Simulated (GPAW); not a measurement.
The system is TiSe.

```
Se Ti
1.0
     3.55900    0.00000    0.00000
    -1.77950    3.08218    0.00000
     0.00000    0.00000    6.22000
Se Ti
2 2
Cartesian
  1.7795 1.0274 4.6650
  0.0000 2.0548 1.5550
  0.0000 0.0000 3.1100
  0.0000 0.0000 0.0000
```

| Item | Value |
| --- | --- |
| Program | GPAW 26.7.0 |
| Task | relaxation of cell and atoms |
| Functional | PBEsol |
| Dispersion | D3 |
| Potentials or basis | PAW data sets generated in the run's folder for this functional |
| Cutoff | 600 eV |
| Basis | pw |
| k mesh | 6 × 6 × 3 |
| Occupations | fermi-dirac, width 0.05 eV |
| Spin | no spin polarisation |

At the start: pressure -3.3 GPa; volume 17.06 Å³/atom.

Problem. Where does the relaxation end?

Solution. Over 7 steps the energy falls by 64.6 meV/atom and the volume is 16.18 Å³/atom (-5.1 %); space group P6_3/mmc (No. 194, to 0.05 Å).

Step by step:
```csv
step,energy change (eV),largest force (eV/Å),pressure (GPa),volume (Å³)
1,0.0000,0.0000,-3.35,68.23
2,-0.0108,0.0000,-2.97,67.97
3,-0.1391,0.0000,6.21,62.77
4,-0.1577,0.0000,4.92,63.28
5,-0.2447,0.0000,0.31,64.87
6,-0.2586,0.0000,-0.40,64.88
7,-0.2584,0.0000,-0.08,64.73
```

Final structure:
```cif
data_structure
_symmetry_space_group_name_H-M 'P 1'
_symmetry_Int_Tables_number 1
_cell_length_a 3.3426
_cell_length_b 3.3426
_cell_length_c 6.6898
_cell_angle_alpha 90.000
_cell_angle_beta 90.000
_cell_angle_gamma 120.000
_cell_volume 64.73
loop_
_atom_site_label
_atom_site_type_symbol
_atom_site_fract_x
_atom_site_fract_y
_atom_site_fract_z
_atom_site_occupancy
Se1 Se 0.66667 0.33333 0.75000 1
Se2 Se 0.33333 0.66667 0.25000 1
Ti1 Ti 0.00000 0.00000 0.50000 1
Ti2 Ti 0.00000 0.00000 0.00000 1
```

Caveat: the real-space grid changes only in steps as the cell moves; pairwise dispersion overbinds metals, which lowers pressure and volume.

Run time: the PBEsol+D3 cell relaxation behind this (4 atoms in its input) took 2.8 min on one thread of Arm Neoverse V1. The host was shared, so the time is rough.
